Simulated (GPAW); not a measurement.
The system is PtS2.

```xyz
3
Lattice="3.5432 0.0000 0.0000 -1.7716 3.0685 0.0000 0.0000 0.0000 5.0388" Properties=species:S:1:pos:R:3 pbc="T T T"
Pt    0.0000    0.0000    0.0000
S     1.7716    1.0228    3.8950
S     0.0000    2.0457    1.1438
```

```yaml
Program: GPAW 26.7.0
Task: relaxation of cell and atoms
Functional: PBEsol
Dispersion: D4
Potentials_or_basis: PAW data sets generated in the run's folder for this functional
Cutoff: 600 eV
Basis: pw
k_mesh: 6 × 6 × 4
Occupations: fermi-dirac, width 0.05 eV
Spin: no spin polarisation
```

At the start: pressure 4.3 GPa; volume 18.26 Å³/atom.

Q: How do energy, volume and symmetry change on relaxing?

A: Over 14 steps the energy falls by 42.1 meV/atom and the volume is 16.51 Å³/atom (-9.6 %); space group P-3m1 (No. 164, to 0.05 Å).

The path:
```
step  energy change (eV)  largest force (eV/Å)  pressure (GPa)  volume (Å³)
   1              0.0000                0.9807            4.30        54.78
   2             -0.0310                0.6806            1.96        55.17
   3             -0.0554                0.1842           -1.63        55.68
   4             -0.0584                0.1161           -1.94        55.60
   5             -0.0696                0.0861           -2.24        54.78
   6             -0.0757                0.1259           -1.48        53.92
   7             -0.0793                0.0651           -0.26        53.16
   8             -0.0818                0.0093            0.54        52.77
   9             -0.0866                0.1233            1.59        52.15
  10             -0.0961                0.2635            2.85        51.06
  11             -0.1097                0.3594            3.64        49.58
  12             -0.1192                0.2633            2.56        48.90
  13             -0.1254                0.1159            0.51        49.55
  14             -0.1262                0.0080            0.00        49.54
```

Final structure:
```xyz
3
Lattice="3.5675 0.0000 -0.0001 -1.7838 3.0896 0.0001 -0.0001 0.0000 4.4946" Properties=species:S:1:pos:R:3 pbc="T T T"
Pt    0.0000    0.0000    0.0000
S     1.7836    1.0299    3.3040
S     0.0000    2.0597    1.1905
```

Caveat: the real-space grid changes only in steps as the cell moves; pairwise dispersion overbinds metals, which lowers pressure and volume.

Timing: the PBEsol+D4 cell relaxation behind this (3 atoms in its input) needed 10 min (wall time) on one thread of Intel Xeon Platinum 8259CL (Skylake/Cascade Lake). The host was shared with other jobs.
